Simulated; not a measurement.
The same calculation of HgTe, space group P3_121 as a Python script and as an input file (unnamed code's Python interface).

Script `vcrelax.py`:
```python
'''Variable-cell relaxation of HgTe.'''

import dft as az
from ase import Atoms
from ase.data import atomic_numbers
from ase.neighborlist import neighbor_list
import numpy as np
import spglib

def edges_and_angles(cell):
    cell = np.asarray(cell)
    a, b, c = np.linalg.norm(cell, axis=1)
    cosines = cell[1] @ cell[2] / (b * c), cell[0] @ cell[2] / (a * c), cell[0] @ cell[1] / (a * b)
    return (a, b, c, *np.degrees(np.arccos(cosines)))


def main() -> None:
    lattice = az.Lattice.of(
        (4.65544, 0.0, 0.0),
        (-2.32772, 4.03173, 0.0),
        (0.0, 0.0, 10.42319),
    )
    sites = [
        ('Hg', (0.31614, 0.31614, 0.0)),
        ('Hg', (0.0, 0.68386, 2 / 3)),
        ('Hg', (0.68386, 0.0, 1 / 3)),
        ('Te', (0.48557, 0.48557, 0.5)),
        ('Te', (0.0, 0.51443, 1 / 6)),
        ('Te', (0.51443, 0.0, 5 / 6)),
    ]
    crystal = az.Crystal(lattice=lattice)
    for symbol, position in sites:
        crystal = crystal.atom(symbol, position)

    # every cell quantity that the symmetry leaves free
    setup = crystal.calculation()
    setup = setup.kpoints(6, 6, 2, center='gamma').functional(az.Functional.PBESOL)
    setup = setup.occupations('Fixed').relax(cell=True, stress_tolerance=0.05)
    setup = setup.density_of_states(energy_step=0.05, method='smearing', broadening_width=0.15, projected=True)
    steps = []


    def follow(event):
        if event['event'] != 'relax_step':
            return
        row = event['data']
        steps.append(row)
        print(f'step {row["step"]:3d}  E = {row["lagrangian_ev"]:.5f} eV  largest force component = {row["allowed_force_max_ev_ang"]:.4f} eV/A  P = {row["pressure_gpa"]:.3f} GPa')


    done = setup.session().plan(threads=1).execute(on_event=follow)
    data = done.report

    first, last = steps[0], steps[-1]
    symbols = [site.symbol for site in done.lattice.sites]
    print(f'energy gained {first["lagrangian_ev"] - last["lagrangian_ev"]:.4f} eV in {len(steps) - 1} steps')
    for label, vectors in (('before', first['cell_ang']), ('after', done.lattice.cell_ang)):
        print(label, 'a b c (A) {:.4f} {:.4f} {:.4f}  angles {:.2f} {:.2f} {:.2f}'.format(*edges_and_angles(vectors)), f' V = {abs(np.linalg.det(vectors)):.3f} A^3')
    print('final stress xx yy zz (GPa, compression positive):', np.round(np.diag(data['stress_gpa']), 3) + 0.0)

    print('atom   start x y z (A)              end x y z (A)')
    for symbol, a, b in zip(symbols, first['positions_ang'], last['positions_ang']):
        print(f'{symbol:3s}', ' '.join(f'{v:8.4f}' for v in a), '  ', ' '.join(f'{v:8.4f}' for v in b))

    fractions = [site.position_frac for site in done.lattice.sites]
    numbers = [atomic_numbers[s] for s in symbols]
    for tolerance in (1e-3, 1e-2, 1e-1):
        print(f'space group at {tolerance} A:', spglib.get_spacegroup((done.lattice.cell_ang, fractions, numbers), symprec=tolerance))

    print('relaxed fractional positions')
    for site in done.lattice.sites:
        print(f'  {site.symbol:2s}', ' '.join(f'{v % 1:8.5f}' for v in np.round(site.position_frac, 5)))

    final = Atoms(symbols, positions=last['positions_ang'], cell=done.lattice.cell_ang, pbc=True)
    i, j, d = neighbor_list('ijd', final, 4.5)
    print('neighbours within 1.1 times the shortest distance of each atom (A)')
    for atom in range(len(final)):
        near = [m for m in np.argsort(d) if i[m] == atom]
        shell = [m for m in near if d[m] < 1.1 * d[near[0]]]
        print(f'{symbols[atom]}{atom} ({len(shell)}):', ', '.join(f'{symbols[j[m]]} {d[m]:.3f}' for m in shell))

    print('%-22s %14.5f eV' % ('F = E - TS', data['free_energy_ev']))
    print('%-22s %14.5f eV' % ('E', data['internal_energy_ev']))
    print('%-22s %14.5f eV' % ('Harris-Foulkes', data['harris_foulkes_ev']))
    print('%-22s %14.5f eV' % ('Fermi level', data['fermi_energy_ev']))

    terms = data['components']
    print({name: round(terms[name], 3) for name in ('e_kinetic', 'e_hartree', 'e_xc', 'e_local', 'e_nonlocal', 'e_ewald', 'e_paw') if name in terms})

    dos = done.density_of_states()
    energy = np.asarray(dos.energies_ev) - dos.fermi_ev
    projected = done.projected_density_of_states()
    # electrons in each projected shell, from the curves below the Fermi level
    step = energy[1] - energy[0]
    for index, site in enumerate(projected.sites):
        for shell in site.shells:
            curve = sum(np.sum(part.g_bin_mean_per_ev, axis=0) for part in shell.curves)
            print(f'site {index} {site.species:2s} {shell.label:3s} filled {curve[energy <= 0].sum() * step:7.3f}  at E_F {np.interp(0, energy, curve):7.3f} /eV')


if __name__ == '__main__':
    main()
```

```console
$ python vcrelax.py
DeckWarning: basis.ecutwfc = 420 eV, auto-derived from the records' recommended cutoffs: set by Hg (normal level)
step   1  E = -61709.08599 eV  largest force component = 0.0195 eV/A  P = -1.685 GPa
step   2  E = -61709.14755 eV  largest force component = 0.1483 eV/A  P = 1.532 GPa
step   3  E = -61709.17842 eV  largest force component = 0.0794 eV/A  P = -0.047 GPa
step   4  E = -61709.18984 eV  largest force component = 0.0511 eV/A  P = 0.150 GPa
step   5  E = -61709.19494 eV  largest force component = 0.0176 eV/A  P = 0.078 GPa
step   6  E = -61709.19513 eV  largest force component = 0.0132 eV/A  P = 0.008 GPa
step   7  E = -61709.19528 eV  largest force component = 0.0004 eV/A  P = -0.001 GPa
step   8  E = -61709.19199 eV  largest force component = 0.0004 eV/A  P = -0.002 GPa
energy gained 0.1060 eV in 7 steps
before a b c (A) 4.6554 4.6554 10.4232  angles 90.00 90.00 120.00  V = 195.638 A^3
after a b c (A) 4.5097 4.5097 10.1757  angles 90.00 90.00 120.00  V = 179.220 A^3
final stress xx yy zz (GPa, compression positive): [-0.003 -0.003 -0.001]
atom   start x y z (A)              end x y z (A)
Hg    0.7359   1.2746   0.0000      0.7909   1.3699   0.0000
Hg   -1.5918   2.7571   6.9488     -1.4639   2.5356   6.7838
Hg    3.1837   0.0000   3.4744      2.9278  -0.0000   3.3919
Te    1.1303   1.9577   5.2116      1.0343   1.7914   5.0878
Te   -1.1974   2.0740   1.7372     -1.2206   2.1141   1.6959
Te    2.3949   0.0000   8.6860      2.4411  -0.0000   8.4797
space group at 0.001 A: P3_121 (152)
space group at 0.01 A: P3_121 (152)
space group at 0.1 A: P3_121 (152)
relaxed fractional positions
  Hg  0.35077  0.35077  0.00000
  Hg  0.00000  0.64923  0.66667
  Hg  0.64923  0.00000  0.33333
  Te  0.45869  0.45869  0.50000
  Te  0.00000  0.54131  0.16667
  Te  0.54131  0.00000  0.83333
neighbours within 1.1 times the shortest distance of each atom (A)
Hg0 (2): Te 2.734, Te 2.734
Hg1 (2): Te 2.734, Te 2.734
Hg2 (2): Te 2.734, Te 2.734
Te3 (2): Hg 2.734, Hg 2.734
Te4 (2): Hg 2.734, Hg 2.734
Te5 (2): Hg 2.734, Hg 2.734
F = E - TS               -61709.19199 eV
E                        -61709.19199 eV
Harris-Foulkes           -61709.19199 eV
Fermi level                  10.34312 eV
{'e_kinetic': 2353.507, 'e_hartree': 6236.422, 'e_xc': -1026.467, 'e_local': -12701.75, 'e_nonlocal': -695.041, 'e_ewald': -12722.149, 'e_paw': -43155.825}
site 0 Hg 5S  filled   1.992  at E_F   0.000 /eV
site 0 Hg 6S  filled   1.201  at E_F   0.003 /eV
site 0 Hg 5P  filled   5.999  at E_F   0.000 /eV
site 0 Hg 5D  filled   9.931  at E_F   0.007 /eV
site 1 Hg 5S  filled   1.992  at E_F   0.000 /eV
site 1 Hg 6S  filled   1.201  at E_F   0.003 /eV
site 1 Hg 5P  filled   5.999  at E_F   0.000 /eV
site 1 Hg 5D  filled   9.931  at E_F   0.007 /eV
site 2 Hg 5S  filled   1.992  at E_F   0.000 /eV
site 2 Hg 6S  filled   1.201  at E_F   0.003 /eV
site 2 Hg 5P  filled   5.999  at E_F   0.000 /eV
site 2 Hg 5D  filled   9.931  at E_F   0.007 /eV
site 3 Te 5S  filled   1.947  at E_F   0.000 /eV
site 3 Te 5P  filled   4.697  at E_F   0.109 /eV
site 3 Te 4D  filled  10.000  at E_F   0.000 /eV
site 4 Te 5S  filled   1.947  at E_F   0.000 /eV
site 4 Te 5P  filled   4.697  at E_F   0.109 /eV
site 4 Te 4D  filled  10.000  at E_F   0.000 /eV
site 5 Te 5S  filled   1.947  at E_F   0.000 /eV
site 5 Te 5P  filled   4.697  at E_F   0.109 /eV
site 5 Te 4D  filled  10.000  at E_F   0.000 /eV
```
(Warnings from the package without file and line.)

`input.yaml`:
```yaml
crystal:
  lattice:
    - [4.65544, 0.0, 0.0]
    - [-2.32772, 4.03173, 0.0]
    - [0.0, 0.0, 10.42319]
  atoms:
    - { symbol: Hg, position: [0.31614, 0.31614, 0.0] }
    - { symbol: Hg, position: [0.0, 0.68386, 0.6666666666666666] }
    - { symbol: Hg, position: [0.68386, 0.0, 0.3333333333333333] }
    - { symbol: Te, position: [0.48557, 0.48557, 0.5] }
    - { symbol: Te, position: [0.0, 0.51443, 0.16666666666666666] }
    - { symbol: Te, position: [0.51443, 0.0, 0.8333333333333334] }
kpoints:
  mp_grid:
    grid: [6, 6, 2]
    shift: [0.0, 0.0, 0.0]
hamiltonian:
  xc: pbesol
scf:
  occupations:
    method: fixed
relax:
  cell:
    stress_tol: 0.05
output:
  dos:
    de: 0.05
    method:
      smearing:
        sigma: 0.15
    projected: true
```

What to keep in mind:
- Total energies depend on the potentials; only differences at equal settings carry meaning. A total without «per atom» is that of the cell as typed.
- Spin-orbit coupling, left out here, can change this gap by several tenths of an eV, and inverted bands can meet off the mesh.
- The energy terms are those on the plane-wave grid, with the one-centre PAW part apart; the terms shown are only some of the summands, so they needn't add up to F.
- The Fermi level of a run with fixed occupations marks the highest occupied state on its mesh, not mid-gap.
- An absolute Fermi energy rests on an arbitrary zero of the periodic potential and has no direct meaning.
- Projections exist only for the shells that the potentials hold, some of them semicore, and samples at single energies can miss narrow peaks.
- Energies along a relaxation are free energies. Rows at an unchanged volume are solved on a plane-wave basis chosen afresh for that cell, so the energy jumps there and such rows are no steps of the walk.
- The crystal has a gap of about 0.39 eV on the mesh; any density of states at or just above the Fermi level is the tail of the broadening.
- Spin-orbit coupling, which matters for elements this heavy, is left out.
- This cell is a computed structure, which may not be the phase found in nature.
- The computed bands are complete only to about 6.0 eV above the Fermi level; beyond that the density of states is undercounted.
- Run time: 80 s on 1 thread of Arm Neoverse V2, on a shared host, peak memory 0.56 GiB.
